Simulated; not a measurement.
Ti2Ag: the effect of functional

Ti2Ag:

```
Ag Ti
1.0
    -1.47266    1.47266    5.91196
     1.47266   -1.47266    5.91196
     1.47266    1.47266   -5.91196
Ag Ti
1 2
Direct
  0.00000 0.00000 0.00000
  0.67151 0.67151 0.00000
  0.32849 0.32849 0.00000
```

The cell comes from a database or a generator and needn't be the stable form of this composition.

Alike in all runs:

- Program: an electronic-structure code
- Task: band structure
- Potentials or basis: all-electron LAPW, scalar-relativistic
- Cutoff: 218 eV (chosen from the basis error)
- Basis error allowed: 0.002 eV/atom
- k mesh: 13 × 13 × 13
- Occupations: fermi-dirac, width 0.05 eV
- Spin: no spin polarisation

Q: One run gave: pressure -0.1 GPa. Which functional did it use?
A. LDA
B. PBEsol
C. r2SCAN

A: C.

| functional | pressure (GPa) |
| --- | --- |
| PBEsol | -3.4 |
| LDA | -7.7 |
| r2SCAN | -0.1 |

Timing: 3 timed runs behind this (inputs of 3 atoms) needed 30 to 31 s of wall time each, on 2 threads of Arm Neoverse V2. The hosts were shared, so the times are rough. The program was a development build.
